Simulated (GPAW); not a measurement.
# AlP (F-43m) in GPAW: settings compared, part 2 of 2

GPAW 26.7.0. The steps go on from the part before.

## (4) Band structure, PBE

run.py reads:

```python
from ase import Atoms
from ase.dft.bandgap import bandgap
from ase.io import write
from ase.units import GPa
from gpaw import GPAW, PW, setup_paths

setup_paths.insert(0, '.')

atoms = Atoms(['P', 'Al'],
              cell=[[0.0, 2.7255, 2.7255],
                    [2.7255, 0.0, 2.7255],
                    [2.7255, 2.7255, 0.0]],
              scaled_positions=[[0.75, 0.75, 0.75],
                                [0.0, 0.0, 0.0]],
              pbc=True)

calc = GPAW(mode=PW(1100),
            xc='PBE',
            kpts={'size': (8, 8, 8), 'gamma': True},
            occupations={'name': 'fermi-dirac', 'width': 0.05},
            setups='sg15',
            nbands=-7,
            convergence={'density': 1e-05, 'energy': 1e-05},
            maxiter=150,
            txt='gpaw.txt')
atoms.calc = calc
energy = atoms.get_potential_energy()
forces = atoms.get_forces()
stress = atoms.get_stress()
calc.write('gs.gpw')
write('result.traj', atoms)
print(f'Energy: {energy:.6f} eV')
print('Forces (eV/A):')
print(forces.round(4))
print('Stress (GPa):', (stress / GPa).round(3))
print('Fermi level:', round(calc.get_fermi_level(), 4), 'eV')
print(f'Gap: {bandgap(calc)[0]:.4f} eV, direct: {bandgap(calc, direct=True)[0]:.4f} eV')

path = atoms.cell.bandpath('GXWKGLUWLK,UX', npoints=80, eps=1e-4)
bs_calc = calc.fixed_density(kpts=path, symmetry='off', nbands=-17,
                             convergence={'bands': 'CBM+6.0', 'eigenstates': 1e-6}, txt='bands.txt')
bs = bs_calc.band_structure()
bs.write('bs.json')
print(f'Gap on the path: {bandgap(bs_calc)[0]:.4f} eV')
```

Potentials or basis: SG15 ONCV 1.2, pw.

The run is started by

```console
OMP_NUM_THREADS=1 python run.py
```

gpaw.txt:

```text
__  _  _
 | _ |_)|_||  |
 |__||  | ||/\| - 26.7.0

Input parameters:
  mode=PW(ecut=1100.0),
  convergence={'density': 1e-05, 'energy': 1e-05},
  kpts=MonkhorstPack(size=(8, 8, 8), gamma=True),
  maxiter=150,
  nbands=-7,
  occupations=Occupations(name='fermi-dirac', width=0.05),
  setups={'default': 'sg15'},
  xc=XC(name='PBE')

Diagonalizing LCAO Hamiltonian
Converting LCAO to pw mode

                    P

       Al

Atoms  # Å, Bohr magnetons
|   | symbol |        x |        y |        z |    initial magnetic moments |
|---|--------|----------|----------|----------|-----------------------------|
| 0 |      P | 4.088250 | 4.088250 | 4.088250 | ( 0.0000,  0.0000,  0.0000) |
| 1 |     Al | 0.000000 | 0.000000 | 0.000000 | ( 0.0000,  0.0000,  0.0000) |

Unit cell  # Å
| periodic |        x |        y |        z |  lengths |    angles |
|----------|----------|----------|----------|----------|-----------|
|      yes | 0.000000 | 2.725500 | 2.725500 | 3.854439 | 60.000000 |
|      yes | 2.725500 | 0.000000 | 2.725500 | 3.854439 | 60.000000 |
|      yes | 2.725500 | 2.725500 | 0.000000 | 3.854439 | 60.000000 |

Number of symmetries: 24
Symmetry operations  # r_c * U_cc + t_c -> r_c
|    | kind |            matrix            |
|----|------|------------------------------|
|  0 |  E   |  1, 0, 0,  0, 1, 0,  0, 0, 1 |
|  1 |  σ   |  1, 0, 0,  0, 0, 1,  0, 1, 0 |
|  2 |  σ   |  1, 0,-1,  0, 1,-1,  0, 0,-1 |
|  3 |  C3  |  1, 0,-1,  0, 0,-1,  0, 1,-1 |
|  4 |  C3  |  1,-1, 0,  0,-1, 1,  0,-1, 0 |
|  5 |  σ   |  1,-1, 0,  0,-1, 0,  0,-1, 1 |
|  6 |  σ   |  0, 1, 0,  1, 0, 0,  0, 0, 1 |
|  7 |  C3  |  0, 1, 0,  0, 0, 1,  1, 0, 0 |
|  8 |  C2  |  0, 1,-1,  1, 0,-1,  0, 0,-1 |
|  9 |  S4  |  0, 1,-1,  0, 0,-1,  1, 0,-1 |
| 10 |  C3  |  0, 0, 1,  1, 0, 0,  0, 1, 0 |
| 11 |  σ   |  0, 0, 1,  0, 1, 0,  1, 0, 0 |
| 12 |  S4  |  0, 0,-1,  1, 0,-1,  0, 1,-1 |
| 13 |  C3  |  0, 0,-1,  0, 1,-1,  1, 0,-1 |
| 14 |  S4  |  0,-1, 1,  1,-1, 0,  0,-1, 0 |
| 15 |  C2  |  0,-1, 1,  0,-1, 0,  1,-1, 0 |
| 16 |  C3  |  0,-1, 0,  1,-1, 0,  0,-1, 1 |
| 17 |  S4  |  0,-1, 0,  0,-1, 1,  1,-1, 0 |
| 18 |  S4  | -1, 1, 0, -1, 0, 1, -1, 0, 0 |
| 19 |  C3  | -1, 1, 0, -1, 0, 0, -1, 0, 1 |
| 20 |  C3  | -1, 0, 1, -1, 1, 0, -1, 0, 0 |
| 21 |  S4  | -1, 0, 1, -1, 0, 0, -1, 1, 0 |
| 22 |  σ   | -1, 0, 0, -1, 1, 0, -1, 0, 1 |
| 23 |  C2  | -1, 0, 0, -1, 0, 1, -1, 1, 0 |

BZ-sampling:
  Number of BZ points: 512
  Number of IBZ points: 29

  Monkhorst-Pack size: [8, 8, 8]
  Monkhorst-Pack shift: [0.0625, 0.0625, 0.0625]

K-points  # in reciprocal-cell coordinates
|     |                                coordinates |     weight |
|-----|--------------------------------------------|------------|
|   0 | (  0.00000000,   0.00000000,   0.00000000) | 0.00195312 |
|   1 | (  0.12500000,   0.12500000,   0.00000000) | 0.01171875 |
|   2 | (  0.12500000,   0.12500000,   0.12500000) | 0.01562500 |
|   3 | (  0.25000000,   0.12500000,   0.12500000) | 0.02343750 |
|   4 | (  0.25000000,   0.25000000,   0.00000000) | 0.01171875 |
|   5 | (  0.25000000,   0.25000000,   0.12500000) | 0.04687500 |
|   6 | (  0.25000000,   0.25000000,   0.25000000) | 0.01562500 |
|   7 | (  0.37500000,   0.25000000,  -0.37500000) | 0.04687500 |
|   8 | (  0.37500000,   0.25000000,   0.12500000) | 0.04687500 |
|   9 | (  0.37500000,   0.25000000,   0.25000000) | 0.04687500 |
| ... |                                            |            |
|  28 | (  0.50000000,   0.50000000,   0.50000000) | 0.00781250 |

Plane wave coefficients: 3383
Cutoff: 1100.0 eV

Spin-components: 1 (collinear spins)
Bands:           15
Projectors:      8
Spin-degeneracy: 2
Datatype:        complex128

Parallelization:
  kpt:    1
  domain: 1
  band:   1

Density:
  Valence electrons: 16.0
  Components: 1
  Grid points: [30 30 30]
  Charge: 0.0  # |e|

Potential:
  Grid points: [30 30 30]

species:
  Norm-conserving UPF setup:
    Element:    P
    Z:         15
    Valence:  5.0
  Projectors:
    l=0 rcut=2.61
    l=0 rcut=2.61
    l=1 rcut=2.61
    l=1 rcut=2.61
  No states stored on this setup
  Local potential cutoff: 2.7600000000000002
  Comp charge cutoff:     2.7600000000000002
  File: ./P_ONCV_PBE-1.2.upf

    LCAO basis set for P:
      Name: atompaw.sz
      This basis set was not loaded from a file
      Number of radial functions: 2
      Number of spherical harmonics: 4
        l=0, rc=8.9500 Bohr: 3s e=-0.512 f=2.000
        l=1, rc=8.9500 Bohr: 3p e=-0.203 f=3.000
      Number of RI-basis functions 0

  Norm-conserving UPF setup:
    Element:   Al
    Z:         13
    Valence: 11.0
  Projectors:
    l=0 rcut=2.45
    l=0 rcut=2.45
    l=1 rcut=2.45
    l=1 rcut=2.45
  No states stored on this setup
  Local potential cutoff: 2.5
  Comp charge cutoff:     2.5
  File: ./Al_ONCV_PBE-1.2.upf

    LCAO basis set for Al:
      Name: atompaw.sz
      This basis set was not loaded from a file
      Number of radial functions: 4
      Number of spherical harmonics: 8
        l=0, rc=8.9500 Bohr: 2s e=-3.952 f=2.000
        l=0, rc=8.9500 Bohr: 3s e=-0.286 f=2.000
        l=1, rc=8.9500 Bohr: 2p e=-2.532 f=6.000
        l=1, rc=8.9500 Bohr: 3p e=-0.096 f=1.000
      Number of RI-basis functions 0

Reference energy: 0.000000  # eV

eigensolver:
  PPCG
  Converge bands: occupied
  niter=2

density mixing:
  MSR1-Mixer
  Pratt-step length: 0.05
  Maximum mixing coefficient: 0.75
  Old densities: 10
  SVD Regularization: 0.005
  Good broyden scale: 1.0
  Trust region scale: 1.0
  Backstep threshold: 4.0
  History deletion threshold: 6.0
  Fourier metric: weight=20.0, sigma=0.015

occupation numbers:
  Fermi-Dirac:
    width: 0.0500  # eV

poisson solver:
  ecut: 8800.0  # eV

xc functional:
  name: PBE with 2 nearest neighbor stencil

convergence criteria:
- Maximum integral of absolute [dens]ity change: 1e-05 electrons / valence electron
- Maximum [total energy] change in last 3 cyles: 1e-05 eV / valence electron
- Maximum integral of absolute [eigenst]ate change: 4e-08 eV^2 / valence electron
maximum number of iterations: 150

SCF iterations
|iter     | |      energy | eigst |  dens |
|---------|-|-------------|-------|-------|
|iter:   1| |-2064.391153 | +0.03 |       |
|iter:   2| |-2064.325841 | -1.42 | -1.01 |
|iter:   3| |-2063.955282 | -1.55 | -1.04 |
|iter:   4| |-2063.954614 | -3.06 | -1.67 |
|iter:   5| |-2063.954930 | -4.01 | -2.14 |
|iter:   6| |-2063.955015 | -4.92 | -3.07 |
|iter:   7| |-2063.955022c| -6.01 | -3.65 |
|iter:   8| |-2063.955023c| -7.29 | -4.31 |
|iter:   9| |-2063.955023c| -8.12c| -5.14c|

Converged in 9 steps
Energy contributions relative to reference atoms: (reference = 0.000000)

Energy contributions:
  Kinetic:         500.325156
  Coulomb:       -1998.012829
  Zero:           -306.922272
  External:          0.000000
  Xc:             -259.345077
  Entropy:          -0.000000
  Spinorbit:         0.000000
  ----------------------------
  Free energy:   -2063.955023
  Extrapolated:  -2063.955023

dipole moment: (-27.079318, -27.079318, -27.079318)  # |e|*Ang

Fermi level: 4.389
Eigenvalues  # (at kpt = [0.000, 0.000, 0.000])
| band index |      eig [eV] | occ [0-2] |
|------------|---------------|-----------|
|          0 |       -98.844 |     2.000 |
|          1 |       -60.342 |     2.000 |
|          2 |       -60.342 |     2.000 |
|          3 |       -60.342 |     2.000 |
|          4 |        -7.952 |     2.000 |
|          5 |         3.592 |     2.000 |
|          6 |         3.592 |     2.000 |
|          7 |         3.592 |     2.000 |
|          8 |         6.915 |     0.000 |
|          9 |         8.154 |     0.000 |
|         10 |         8.154 |     0.000 |
|         11 |         8.154 |     0.000 |
|         12 |        12.460 |     0.000 |
|         13 |        12.460 |     0.000 |
|         14 |        13.923 |     0.000 |

Gap: 1.571 eV
Transition (v -> c):
  (s=0, k=0, n=7, [0.00, 0.00, 0.00]) -> (s=0, k=24, n=8, [0.50, 0.50, 0.00])
Direct/indirect transitions are different
Direct gap: 3.323 eV
Transition at: (s=0, k=0, n=7, [0.00, 0.00, 0.00])

Forces  # eV/Ang
|       x |       y |        z |
|---------|---------|----------|
| 0.00000 | 0.00000 | -0.00000 |  # P    0
| 0.00000 | 0.00000 | -0.00000 |  # Al   1

Stress tensor  # eV/Ang^3
|         x |         y |         z |
|-----------|-----------|-----------|
| -0.016878 | -0.000000 | -0.000000 |
| -0.000000 | -0.016878 |  0.000000 |
| -0.000000 |  0.000000 | -0.016878 |

# Writing to gs.gpw (mode='')
```

Hardware: 1 thread of Intel Xeon Platinum 8488C (Sapphire Rapids), shared host.

Results:

- Free energy: -2063.9550 eV
- Pressure: 2.7 GPa
- Band gap on the k mesh: 1.57 eV, indirect (least direct gap 3.32 eV)
- Band gap along the path: 1.57 eV, indirect (least direct gap 3.32 eV)

Levels at the corners of the path, in eV from the valence-band top:
| point | band 5 | band 6 | band 7 | band 8 | band 9 | band 10 | band 11 | band 12 | band 13 |
| --- | --- | --- | --- | --- | --- | --- | --- | --- | --- |
| Γ | -11.54 | 0.00 | 0.00 | 0.00 | 3.32 | 4.56 | 4.56 | 4.56 | 8.87 |
| X | -9.18 | -5.33 | -2.12 | -2.12 | 1.57 | 2.48 | 11.11 | 11.11 | 12.09 |
| W | -9.13 | -4.94 | -3.19 | -2.84 | 4.34 | 5.97 | 6.16 | 6.39 | 11.34 |
| K | -9.22 | -5.05 | -3.44 | -1.75 | 2.44 | 5.13 | 8.49 | 8.77 | 9.40 |
| Γ | -11.54 | 0.00 | 0.00 | 0.00 | 3.32 | 4.56 | 4.56 | 4.56 | 8.87 |
| L | -9.85 | -5.56 | -0.77 | -0.77 | 2.83 | 4.83 | 4.83 | 8.29 | 11.55 |
| U | -9.22 | -5.05 | -3.44 | -1.75 | 2.44 | 5.13 | 8.49 | 8.77 | 9.40 |
| W | -9.13 | -4.94 | -3.19 | -2.84 | 4.34 | 5.97 | 6.16 | 6.39 | 11.34 |
| L | -9.85 | -5.56 | -0.77 | -0.77 | 2.83 | 4.83 | 4.83 | 8.29 | 11.55 |
| K | -9.22 | -5.05 | -3.44 | -1.75 | 2.44 | 5.13 | 8.49 | 8.77 | 9.40 |
| U | -9.22 | -5.05 | -3.44 | -1.75 | 2.44 | 5.13 | 8.49 | 8.77 | 9.40 |
| X | -9.18 | -5.33 | -2.12 | -2.12 | 1.57 | 2.48 | 11.11 | 11.11 | 12.09 |

## (5) Single point, TB-mBJ

run.py reads:

```python
from ase.dft.bandgap import bandgap
from ase.io import read, write
from gpaw import GPAW, PW

atoms = read('POSCAR')

calc = GPAW(mode=PW(600),
            xc='TB09',
            kpts={'size': (8, 8, 8), 'gamma': True},
            occupations={'name': 'fermi-dirac', 'width': 0.05},
            nbands=11,
            convergence={'density': 1e-05, 'energy': 1e-05},
            eigensolver='cg',
            maxiter=150,
            txt='gpaw.txt')
atoms.calc = calc
energy = atoms.get_potential_energy()
calc.write('gs.gpw')
write('result.traj', atoms)
print('Fermi level:', round(calc.get_fermi_level(), 4), 'eV')
print(f'Gap: {bandgap(calc)[0]:.4f} eV, direct: {bandgap(calc, direct=True)[0]:.4f} eV')
```

POSCAR reads:

```
AlP
1.0
    0.0000000000      2.7255000000      2.7255000000
    2.7255000000      0.0000000000      2.7255000000
    2.7255000000      2.7255000000      0.0000000000
P Al
1 1
Direct
    0.7500000000      0.7500000000      0.7500000000
    0.0000000000      0.0000000000      0.0000000000
```

Potentials or basis: GPAW PAW data sets for LDA (gpaw-data 1.2.1), pw.

The run is started by

```console
OMP_NUM_THREADS=1 python run.py
```

The run converged. Its results:

- Band gap on the k mesh: 2.35 eV, indirect (least direct gap 4.30 eV)

Levels at points of the mesh, in eV from the valence-band top:
```csv
k point,band 1,band 2,band 3,band 4,band 5,band 6,band 7
"(0.00, 0.00, 0.00)",-11.29,0.00,0.00,0.00,4.50,5.17,5.17
"(0.50, 0.50, 0.00)",-9.03,-4.99,-1.95,-1.95,2.35,3.12,12.13
"(0.50, 0.50, 0.50)",-9.67,-5.18,-0.70,-0.70,3.63,5.40,5.40
```

Caveat: a model potential gives levels but no total energy; the PAW data sets were made with another functional, which shifts forces and pressure a little.

## (6) Overview

| task | level | potentials or basis | cutoff (eV) | band path | band points | gap on the mesh (eV) | V0 of scaled cells (Å³/atom) | B0 (GPa) |
| --- | --- | --- | --- | --- | --- | --- | --- | --- |
| equation of state | PBEsol+D4 | PAW data sets generated in the run's folder for this functional, pw | 600 | - | - | - | 20.20 | 90 |
| equation of state | revPBE+D3 | the program's PAW data sets (release 1.2.1) made for this functional, pw | 600 | - | - | - | 20.54 | 87 |
| band structure | PBE | SG15 ONCV 1.2, pw | 1100 | GXWKGLUWLK,UX | 80 | 1.57 | - | - |
| single point | TB-mBJ | GPAW PAW data sets for LDA (gpaw-data 1.2.1), pw | 600 | - | - | 2.35 | - | - |

Alike in all rows: no spin polarisation; cell as given; k mesh 8 × 8 × 8; smearing fermi-dirac 0.05 eV.

Caveats: a model potential gives levels but no total energy (some runs); the PAW data sets were made with another functional, which shifts forces and pressure a little (some runs).

Total energies depend on the potentials used, so only differences within one code and one set of settings carry meaning.

## (7) Against experiment

Step 4. Against the measured gap of AlP, 2.505 eV (indirect; 4.2 K; a printed reference work, data compilation), the calculated 1.57 eV is off by -0.93 eV. The value is that of PBE, without temperature or zero-point motion. Semilocal functionals fall short of measured gaps as a rule.

Step 5. Against the measured gap of AlP, 2.505 eV (indirect; 4.2 K; a printed reference work, data compilation), the calculated 2.35 eV is off by -0.15 eV. The value is that of TB-mBJ on a finite k mesh, which can miss the band edges, without temperature or zero-point motion.
